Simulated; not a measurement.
MgO2, 3 atoms in the cell. Symmetry: R-3m, No. 166, trigonal system. The conventional cell has a = 3.210 Å, b = 3.210 Å, c = 10.482 Å, α = 90.00°, β = 90.00°, γ = 120.00°. Mg (site symmetry -3m) is surrounded by 6 O at 2.11 Å. O (site symmetry 3m) has 1 O at 1.49 Å as nearest neighbours. The cell comes from a database or a generator and needn't be the stable form of this composition.

- Program: an electronic-structure code
- Task: relaxation of cell and atoms
- Functional: PBEsol
- Potentials or basis: all-electron LAPW, scalar-relativistic
- Basis error allowed: 0.002 eV/atom
- k mesh: 10 × 10 × 10
- Occupations: fermi-dirac, width 0.05 eV
- Spin: no spin polarisation
- Target pressure: 20 GPa

Potentials or basis: all-electron LAPW, scalar-relativistic.

Launch:

```console
$ dft run input.yaml --threads 2 --pin off --max-ram 8192MiB --backend cpu --events-out ev --progress --plain --runs-dir out
```

Hardware: 2 threads of Intel(R) Xeon(R) Platinum 8259CL CPU @ 2.50GHz (Skylake/Cascade Lake), on a shared host.

Task: How long does it take, and how much memory?

Result: Run time: 66 s on 2 threads of Intel(R) Xeon(R) Platinum 8259CL CPU @ 2.50GHz (Skylake/Cascade Lake) (shared host), peak memory 0.64 GiB. Counts: scf iterations 30, plane waves 993, k points 116, bands 17, ion steps 7.
